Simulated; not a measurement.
A crystal relaxed with r2SCAN+rVV10 in a PAW code has space group P-42m (No. 111) and a = 5.385 Å, c = 5.181 Å.

| atom | site | x | y | z |
| --- | --- | --- | --- | --- |
| Xx | 2e | 0.0000 | 0.5000 | 0.0000 |
| W | 1a | 0.0000 | 0.0000 | 0.0000 |
| S | 4n | 0.2394 | 0.7606 | 0.2489 |

r2SCAN gives an indirect gap of 1.47 eV, from A to X; the least direct gap is 1.90 eV at Γ–X (0.80 of the way from Γ). HSE06 gives an indirect gap of 2.17 eV, from A to X; the least direct gap is 2.65 eV at Γ–X (0.80 of the way from Γ). The PBE gap is indirect, 1.33 eV (A to X), below the direct gap of 1.74 eV at Γ–X (0.80 of the way from Γ). Meshes: r2SCAN 6×6×6, HSE06 4×4×4, PBE 6×6×6. r2SCAN's ε∞ is 6.6 along x and y, 4.4 along z.

Task: Which element is Xx?
A. Au
B. Cu
C. Ag
D. Li

Result: B. Xx is Cu: a 7-atom cell of Cu₂WS₄ (P-42m) from a materials database. Cu has 4 S at 2.30 Å and 2 W at 2.69 Å; W has 4 S at 2.23 Å and 4 Cu at 2.69 Å; S has 1 W at 2.23 Å and 2 Cu at 2.30 Å.

(Simulation; spin polarisation is off.)

No spin-orbit coupling is included; it can move band edges with weight on the heavy atoms by tenths of an eV.

The meshes of the hybrids are coarse, so their gaps aren't converged to the digits shown.

Run times: 7 timed runs behind this (inputs of 7 atoms) needed 7 s to 1.8 min of wall time each (median 33 s), on 4 threads of Intel Xeon 6975P-C (Granite Rapids). Among them: PBE band structure, 7 s; r2SCAN single point, 9.7 s; r2SCAN+rVV10 relaxation, 33 s; HSE06 single point, 90 s. Each time covers all that its run computed. The hosts were shared with other jobs. The program was a development build.
